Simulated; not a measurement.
# NbRh: course of a relaxation

Theory: DFT PBEsol, scalar-relativistic, plane waves, PAW. (420 eV cutoff, 10×16×10 k-mesh, Gaussian smearing of 0.10 eV, no spin polarisation)

What was changed: relaxed at 5 GPa.

Other phases may be more stable at this pressure.

Command:

```bash
dft run input.yaml --threads 1 --pin off --max-ram 2560MiB --backend cpu --events-out ev --progress --plain --runs-dir out
```

Input:

```yaml
crystal:
  lattice:
    - [4.4862107228, 0.0, 0.0]
    - [0.0, 2.7845399966, 0.0]
    - [0.0, 0.0, 4.8316308345]
  atoms:
    - { symbol: Nb, position: [0.25, 0.0, 0.1947512398] }
    - { symbol: Nb, position: [0.75, 0.0, 0.8052487602] }
    - { symbol: Rh, position: [0.25, 0.5, 0.6865475691] }
    - { symbol: Rh, position: [0.75, 0.5, 0.3134524309] }
basis:
  ecutwfc: 420
kpoints:
  mp_grid: { grid: [10, 16, 10] }
hamiltonian:
  xc: pbesol
scf:
  occupations: { method: gaussian, width: 0.1 }
output:
  forces: true
  stress: true
  eigenvalues: true
  write_density: true
  write_potential: true
  elf: true
  volumetric_format: npy
relax:
  adjacent_minimum: "off"
  f_tol: 0.008
  max_steps: 50
  cell: { stress_tol: 0.08, p_target: 5.0 }
```

F is the free energy. Steps run on the plane waves of an earlier cell, but the last one, and at times one on the way, on a freshly chosen basis, so a repeated geometry can differ a little in energy. The relaxation lowers the enthalpy F + PV at the target pressure, so F itself can rise.

Steps:

```
step F − F(1) (eV) largest force component (eV/Å) V (Å³/atom) P (GPa)
   1         0.0000                           0.040       15.089     5.10
   2        -0.0004                           0.037       15.093     4.90
   3        -0.0004                           0.001       15.091     5.00
   4        -0.0004                           0.001       15.091     5.00
```

Relaxed structure:

```
CELL_PARAMETERS angstrom
4.48685 0.00000 0.00000
0.00000 2.78456 0.00000
0.00000 0.00000 4.83151
ATOMIC_POSITIONS crystal
Nb 0.25000 0.00000 0.19393
Nb 0.75000 0.00000 0.80607
Rh 0.25000 0.50000 0.68614
Rh 0.75000 0.50000 0.31386
```

The structure is orthorhombic, space group Pmma (No. 51). The conventional cell has a = 4.487 Å, b = 2.785 Å, c = 4.832 Å, α = 90.00°, β = 90.00°, γ = 90.00°. Nb (site symmetry mm2) has 8 Rh at 2.70 to 2.82 Å and 4 Nb at 2.78 to 2.92 Å as nearest neighbours. Rh (site symmetry mm2) is surrounded by 8 Nb at 2.70 to 2.82 Å and 4 Rh at 2.78 to 2.88 Å.

The run converged. It took 68 s on 1 thread of Intel(R) Xeon(R) 6975P-C (Granite Rapids), on a shared host, peak memory 0.81 GiB.